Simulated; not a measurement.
YCuTe2 (P3m1) from a database structure, relaxed with r2SCAN. Space group P3m1 (No. 156), trigonal; conventional cell a = 4.348 Å, c = 6.895 Å, 28.22 Å³ an atom. Y is surrounded by 6 Te at 3.03–3.15 Å; Cu is surrounded by 4 Te at 2.60–2.61 Å; Te is surrounded by 1 Cu at 2.61 Å and 3 Y at 3.03 Å; Te is surrounded by 3 Cu at 2.60 Å and 3 Y at 3.15 Å.

The axes x, y and z are those of this cell:
```
Y Cu Te
1.0
     4.34751    0.00000    0.00000
    -2.17375    3.76505    0.00000
     0.00000    0.00000    6.89519
Y Cu Te
1 1 2
Direct
  0.00000 0.00000 0.99009
  0.33333 0.66667 0.36518
  0.33333 0.66667 0.74435
  0.66667 0.33333 0.26639
```

Unstrained: PBE gives an indirect gap of 0.558 eV, from Γ to L; the least direct gap is 1.276 eV at Γ. With r2SCAN the valence top lies at Γ and the conduction bottom at L, 0.832 eV higher; the smallest vertical gap, at L, is 1.663 eV. With HSE06 the valence top lies at Γ and the conduction bottom at L, 1.188 eV higher; the smallest vertical gap, at Γ, is 2.120 eV. Meshes: PBE 12×12×4, r2SCAN 12×12×4, HSE06 6×6×4. Strains are changes of length per length. After each strain the atoms were relaxed again with r2SCAN in this cell and within any symmetry left, so distortions that break it or need a larger cell weren't tested; points keep the names that they have in the unstrained zone. Calculated for a static, non-magnetic cell.

**Question.** Apply isotropic -5.13 % on every length. How far does the gap move, against the unstrained cell?

**Answer.** PBE: the gap goes from 0.558 to 0.100 eV (-0.458 eV); so small a gap is at the limit of these settings; with r2SCAN the top three valence levels at Γ, grouped 1+2 from the top over 19 meV, become 1+2 over 8 meV. r2SCAN: the gap goes from 0.832 to 0.352 eV (-0.480 eV). HSE06: the gap goes from 1.188 to 0.604 eV (-0.584 eV). The r2SCAN energy rises by 136.0 meV an atom.

**Question.** Estimate what biaxial +5.19 % in x and y, z held does to the gap.

**Answer.** PBE: the gap goes from 0.558 to 0.699 eV (+0.141 eV); the edges move from Γ → L to Γ → M; with r2SCAN the top three valence levels at Γ, grouped 1+2 from the top over 19 meV, become 1+2 over 202 meV. r2SCAN: the gap goes from 0.832 to 0.967 eV (+0.135 eV); the edges move from Γ → L to Γ → M. HSE06: the gap goes from 1.188 to 1.333 eV (+0.145 eV); the edges move from Γ → L to Γ → M. The r2SCAN energy rises by 55.0 meV an atom.

**Question.** Apply uniaxial +4.23 % along y, other directions held. How far does the gap move, against the unstrained cell?

**Answer.** PBE: the gap goes from 0.558 to 0.630 eV (+0.072 eV); the L points, equivalent before, split by 23 meV, and the conduction bottom lies at those like (0, 1/2, 1/2); with r2SCAN the top three valence levels at Γ, grouped 1+2 from the top over 19 meV, become 1+1+1 over 204 meV. r2SCAN: the gap goes from 0.832 to 0.905 eV (+0.073 eV); the edges move from Γ → L to Γ → M [(1/2, 0, 0)]. HSE06: the gap goes from 1.188 to 1.253 eV (+0.065 eV); the edges move from Γ → L to Γ → M [(1/2, 0, 0)]. The r2SCAN energy rises by 14.4 meV an atom.

**Question.** Apply uniaxial -0.59 % along z, other directions held. How far does the gap move, against the unstrained cell?

**Answer.** PBE: the gap goes from 0.558 to 0.540 eV (-0.019 eV); with r2SCAN the top three valence levels at Γ, grouped 1+2 from the top over 19 meV, become 1+2 over 44 meV. r2SCAN: the gap goes from 0.832 to 0.814 eV (-0.018 eV). HSE06: the gap goes from 1.188 to 1.164 eV (-0.024 eV). The r2SCAN energy rises by 0.3 meV an atom.

Spin-orbit coupling is left out, which matters wherever the heavy atoms make up the band edges.

The meshes of the hybrids are coarse, so their gaps aren't converged to the digits shown.

The splittings at Γ are without spin-orbit coupling, which is tenths of an eV in such compounds, regroups them and changes the shifts of the gap.

Wall times with 4 atoms in the input: PBE single point (5 runs), 7.6 to 23 s each; r2SCAN single point (5 runs), 18 to 49 s each; HSE06 single point (5 runs), 2.8 to 4.4 min each. They ran on 4 threads of Arm Neoverse V1. Launch command: `dft run input.yaml --threads 4 --pin off --max-ram 4608MiB --backend cpu --events-out ev --progress --plain --runs-dir out`. This isn't a like-for-like benchmark. The hosts were shared, and the program was a development build.
